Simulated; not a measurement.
**In2O3 with Bi replacing In — gradients around a point defect**

Defect: Bi replacing In, neutral cell, 40 atoms; a supercell of In2O3 (corundum type, R-3c) built from a computed structure from the Materials Project (it need not be an observed phase), with the ions relaxed around the defect (PBE).

```cif
data_structure
_symmetry_space_group_name_H-M 'P 1'
_symmetry_Int_Tables_number 1
_cell_length_a 8.0142
_cell_length_b 8.0142
_cell_length_c 8.0142
_cell_angle_alpha 86.993
_cell_angle_beta 86.993
_cell_angle_gamma 86.993
_cell_volume 512.67
loop_
_atom_site_label
_atom_site_type_symbol
_atom_site_fract_x
_atom_site_fract_y
_atom_site_fract_z
_atom_site_occupancy
Bi1 Bi 0.63499 0.63499 0.63499 1
In2 In 0.14193 0.14224 0.64113 1
In3 In 0.14224 0.64113 0.14193 1
In4 In 0.64113 0.14193 0.14224 1
In5 In 0.85836 0.85836 0.85836 1
In6 In 0.35358 0.35485 0.86071 1
In7 In 0.35485 0.86071 0.35358 1
In8 In 0.86071 0.35358 0.35485 1
In9 In 0.35771 0.35771 0.35771 1
In10 In 0.86120 0.85986 0.35279 1
In11 In 0.85986 0.35279 0.86120 1
In12 In 0.35279 0.86120 0.85986 1
In13 In 0.14277 0.14277 0.14277 1
In14 In 0.64433 0.64208 0.14007 1
In15 In 0.64208 0.14007 0.64433 1
In16 In 0.14007 0.64433 0.64208 1
O17 O 0.60257 0.25219 0.40079 1
O18 O 0.10185 0.74935 0.39593 1
O19 O 0.10312 0.24798 0.89842 1
O20 O 0.59961 0.75597 0.90035 1
O21 O 0.25219 0.40079 0.60257 1
O22 O 0.75597 0.90035 0.59961 1
O23 O 0.74935 0.39593 0.10185 1
O24 O 0.24798 0.89842 0.10312 1
O25 O 0.40079 0.60257 0.25219 1
O26 O 0.89842 0.10312 0.24798 1
O27 O 0.90035 0.59961 0.75597 1
O28 O 0.39593 0.10185 0.74935 1
O29 O 0.38137 0.76577 0.60142 1
O30 O 0.89832 0.25282 0.60243 1
O31 O 0.90041 0.75201 0.09903 1
O32 O 0.39738 0.24792 0.10435 1
O33 O 0.60142 0.38137 0.76577 1
O34 O 0.09903 0.90041 0.75201 1
O35 O 0.10435 0.39738 0.24792 1
O36 O 0.60243 0.89832 0.25282 1
O37 O 0.76577 0.60142 0.38137 1
O38 O 0.24792 0.10435 0.39738 1
O39 O 0.25282 0.60243 0.89832 1
O40 O 0.75201 0.09903 0.90041 1
```

Atoms are numbered from 1 in the order listed; like atoms form one site, named after its first atom.

The defect sits at fractional position (0.6350, 0.6350, 0.6350).

All values are calculated (DFT, PBE, plane waves and PAW, scalar-relativistic, 420 eV cutoff, Γ-centred 3×3×3 k-points, Fermi–Dirac smearing 0.01 eV), not measured.

Conventions: |V_zz| ≥ |V_yy| ≥ |V_xx|, η = (V_xx − V_yy)/V_zz, C_Q = eQV_zz/h.

Moments used: Q(209Bi) = -516.0 mb; Q(17O) = -25.58 mb; Q(115In) = 772.0 mb.

The last gradient column comes from a run on the pure host: its own cell of 10 atoms at the same lattice, PBE, 6×6×6 k-points, ions relaxed with PBE. Small differences can come from the two k-meshes. Its pressure is 5 GPa.

**Question.** List the sites by distance from the defect with their parameters.

**Answer.** The run is not spin-polarised.

| site | atoms alike | distance (Å) | V_zz (10²¹ V/m²) | η | C_Q (MHz) | V_zz (η) in the pure host |
| --- | --- | --- | --- | --- | --- | --- |
| Bi | 1 | 0.00 | 13.60 | 0.00 | -170 | In 4.64 (0.00) |
| O29 | 3 | 2.26 | 3.58 | 0.99 | -2.22 | -4.52 (0.55) |
| O20 | 3 | 2.38 | -4.50 | 0.62 | 2.79 | -4.52 (0.55) |
| In5 | 1 | 3.26 | 5.84 | 0.00 | 109 | 4.64 (0.00) |
| In10 | 3 | 3.34 | 4.52 | 0.67 | 84.4 | 4.64 (0.00) |
| In6 | 3 | 3.62 | 4.31 | 0.49 | 80.5 | 4.64 (0.00) |
| In14 | 3 | 3.96 | 4.78 | 0.62 | 89.2 | 4.64 (0.00) |
| O19 | 3 | 5.20 | -4.51 | 0.52 | 2.79 | -4.52 (0.55) |
| In13 | 1 | 6.78 | 4.02 | 0.00 | 75.1 | 4.64 (0.00) |

The nearest sites are listed, then the nearest (where missing) and the farthest of each element, and those where the tensor moves most: 9 of 16 sites, with |V_zz| up to 5.24 on the others.

Against the pure host, among the host's own atoms, the gradient tensor moves most on O29 at 2.26 Å, by 3.14 along its most changed direction (V_zz from -4.52 to 3.58, now along another axis); on In13, the farthest listed (6.78 Å), it moves by 0.61. On O29 the largest value lies along another axis than in the host, so the two V_zz can't be compared directly.

The impurity has 6 O at 2.26–2.38 Å.

The defect repeats with the cell of 40 atoms, so it feels its images. In14, O19 and In13 lie about as near to a second image as to the first, so V_zz and η there (zeros too) aren't those beside a lone defect. The relaxation keeps the site symmetry 3 of the start, so the impurity can move only along its axis; a start off the site could end lower. Spin–orbit coupling is left out, which by the program's warning shifts gradients at and beside heavy atoms such as Bi by some per cent, and by up to a factor of two. The cell keeps the host's lattice, and with the defect in it the PBE pressure is 8 GPa. Where η is near 1 the sign of V_zz means little.

Time and hardware: of two timed runs behind this (inputs of 10 to 40 atoms), the shorter took 36 s of wall time and the longer 11 min, on one thread of Arm Neoverse V1 or Arm Neoverse V2. Launch command: `dft run input.yaml --threads 1 --pin off --max-ram 3072MiB --backend cpu --events-out ev --progress --plain --runs-dir out`. The machines were shared, so the times are rough. The program was a development build.
